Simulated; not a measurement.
LiHF2 (R-3m) from a database of computed structures (r2SCAN+rVV10 geometry), in the program:

```cif
data_structure
_symmetry_space_group_name_H-M 'P 1'
_symmetry_Int_Tables_number 1
_cell_length_a 4.6820
_cell_length_b 4.6820
_cell_length_c 4.6820
_cell_angle_alpha 36.538
_cell_angle_beta 36.538
_cell_angle_gamma 36.538
_cell_volume 32.57
loop_
_atom_site_label
_atom_site_type_symbol
_atom_site_fract_x
_atom_site_fract_y
_atom_site_fract_z
_atom_site_occupancy
Li1 Li 0.00000 0.00000 0.00000 1
H1 H 0.50000 0.50000 0.50000 1
F1 F 0.41340 0.41340 0.41340 1
F2 F 0.58660 0.58660 0.58660 1
```

G0W0@r2SCAN with 122 empty bands, a screening cutoff of 140 eV and a 6×6×6 mesh (PAW, contour deformation) gives 13.162 eV over the mesh points, from an r2SCAN gap of 9.235 eV; it sums over 131 bands with 117 plane waves in the screening and a wave cutoff of 500 eV. G0W0 values are finite-basis, finite-mesh values. Spin-unpolarised throughout; all numbers are computed.

Question: Estimate the gap with potentials of the kind norm-conserving, with them a wave cutoff of 1250 eV.

Answer: 13.186 eV (+0.024 eV), from a Kohn-Sham gap of 9.254 eV.

Question: Estimate the gap with frequency model Godby-Needs pole.

Answer: 13.142 eV (-0.020 eV), from a Kohn-Sham gap of 9.235 eV.

Question: Another run gave a Kohn-Sham gap of 8.464 eV and a G0W0 gap of 12.763 eV, summing over 131 bands with 117 plane waves in the screening and a wave cutoff of 420 eV. What was changed?

Answer: Starting point PBE, with them a wave cutoff of 420 eV. The Kohn-Sham gap has moved while bands and screening basis stay; the higher wave cutoff is that of a meta-GGA.

Question: Estimate the gap with empty bands 225, screening cutoff 210 eV.

Answer: 13.332 eV (+0.170 eV), from a Kohn-Sham gap of 9.235 eV.

Cost: 5 timed runs behind this (inputs of 4 atoms) took 2.8 to 10 min of wall time each (median 3.9 min), on 2 threads of Arm Neoverse V2. Launch command: `dft run input.yaml --threads 2 --pin off --max-ram 3686MiB --backend cpu --events-out ev --progress --plain --runs-dir out`. The hosts were shared, and the program was a development build.
